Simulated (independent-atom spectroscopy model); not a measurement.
**ZrSiTe: electron backscattering and penetration**

Material: ZrSiTe, density 6.309 g/cm³ (from a cell in the Crystallography Open Database). Monte Carlo simulation with 6000 electron tracks, free-atom Dirac elastic cross sections and the Joy-Luo stopping power; no straggling, secondaries or channelling.

Input settings:

```yaml
task: "sem"
elements: ["Zr", "Si", "Te"]
counts: [1, 1, 1]
density: 6.309   # g/cm^3
beam_energy: [3, 10, 20]   # keV
tilt: 70   # deg
```

Beam tilt 70° from the normal.

```
beam (keV)  backscatter coefficient  mean exit energy / beam energy  depth holding 99 % of tracks (nm)  median deposition depth (nm)  radius holding 90 % of exits (nm)
         3                     0.60                            0.78                                 68                            15                                 43
        10                     0.62                            0.83                                440                           110                                250
        20                     0.64                            0.84                               1300                           330                                740
```

Run: 0.62 s of CPU time on 1 thread of Intel(R) Xeon(R) Processor @ 2.60GHz (shared host), peak memory 0.87 GiB.
